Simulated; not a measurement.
# How much do the gradients of KNaLaTaO₅ depend on the method?

Cell: a Materials Project structure (computed, not necessarily an observed phase), atoms as given.

Space group P4/nmm:1 (No. 129); a = 5.8491, c = 8.3603 Å.

```csv
site,Wyckoff,site symmetry,x,y,z
K,2a,-4m2,0.5000,0.5000,0.0000
Na,2c,4mm,0.5000,0.0000,0.2411
La,2b,-4m2,0.5000,0.5000,0.5000
Ta,2c,4mm,0.0000,0.5000,0.2540
O9,2c,4mm,0.0000,0.5000,0.0319
O10,8j,..m,0.7716,0.2716,0.3247
```

One atom of each set is listed.

First run. Computed with an electronic-structure code: DFT, PBE, plane waves and PAW, scalar-relativistic, 420 eV cutoff, Γ-centred 4×4×3 k-points, Fermi–Dirac smearing 0.02 eV.

| site | V_zz (10²¹ V/m²) | η |
| --- | --- | --- |
| K | 1.44 | 0.00 |
| Na | 0.59 | 0.00 |
| La | 1.12 | 0.00 |
| Ta | 20.5 | 0.00 |
| O9 | 0.028 | 0.00 |
| O10 | 1.85 | 0.77 |

Second run. The same atoms and settings, except that spin–orbit coupling is included (fully relativistic PAW files).

Question: Given the first result, estimate the second.

Answer: 

```
site   V_zz     η  change of V_zz
   K   1.44  0.00            0.00
  Na   0.59  0.00            0.00
  La   1.10  0.00           -0.02
  Ta   20.2  0.00           -0.27
  O9  0.047  0.00           +0.02
 O10   1.85  0.80            0.00
```

The largest change of V_zz is on Ta, from 20.5 to 20.2. In per cent, |V_zz| changes by 0 on K, 0 on Na, -2 on La, -1 on Ta, 0 on O (all sites that start above 0.5).

With these PAW files V_zz is typically within 2 to 3 % of all-electron values, but misses above 10 % occur on Ta.
For the second run: The largest force is 0.3 eV/Å, so the atoms aren't at the calculated equilibrium and relaxing them would move these values.

Run times: of two timed runs behind this (inputs of 18 atoms), the shorter needed 27 s of wall time and the longer 4.5 min, on one thread of Arm Neoverse V2. Launch command: `dft run input.yaml --threads 1 --pin off --max-ram 2560MiB --backend cpu --events-out ev --progress --plain --runs-dir out`. The hosts were shared, so the times are rough. The program was a development build.
